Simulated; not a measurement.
# Two-dimensional strain map in MgCN2

These are results of DFT PBEsol, scalar-relativistic, plane waves, PAW, not measurements. Cutoff 420 eV, Γ-centred 9×9×9 k-points, Gaussian smearing of 0.05 eV. No spin polarisation. Energies are free energies at this smearing, counted from the undisturbed cell; pressure is positive in compression.

The starting cell (as given, not relaxed at this level; it stands at 0.9 GPa, and it needn't be the usual structure):

```
Mg C N
1.0
     1.63004    0.94111    4.71568
    -1.63004    0.94111    4.71568
     0.00000   -1.88221    4.71568
Mg C N
1 1 2
Direct
  0.00000 0.00000 0.00000
  0.50000 0.50000 0.50000
  0.41340 0.41340 0.41340
  0.58660 0.58660 0.58660
```

The cell is strained by p along both x and y and by q along z, fractional coordinates fixed. Points are written (p, q).

Energy above the undisturbed cell in meV/atom (a dash: not computed):

| p \ q | -0.050 | -0.025 | 0.000 | 0.025 | 0.050 |
| --- | --- | --- | --- | --- | --- |
| -0.050 | 162.2 | 70.7 | 37.3 | 52.8 | 109.4 |
| -0.025 | ? | ? | ? | 25.2 | 82.5 |
| 0.000 | 118.0 | 30.5 | 0.0 | 17.5 | 75.2 |
| 0.025 | 124.0 | – | 8.3 | – | 84.2 |
| 0.050 | 144.5 | ? | 30.5 | 48.8 | 106.5 |

Fill in the withheld energies.

(-0.025, -0.050): 129.5; (-0.025, -0.025): 40.2; (-0.025, 0.000): 8.5; (0.050, -0.025): 59.4.

Run times: 23 of the runs behind this (PBEsol single point; inputs of 4 atoms) took 3.1 to 4.8 s of wall time each (median 3.6 s), on one thread (processor not recorded). The program was a development build.
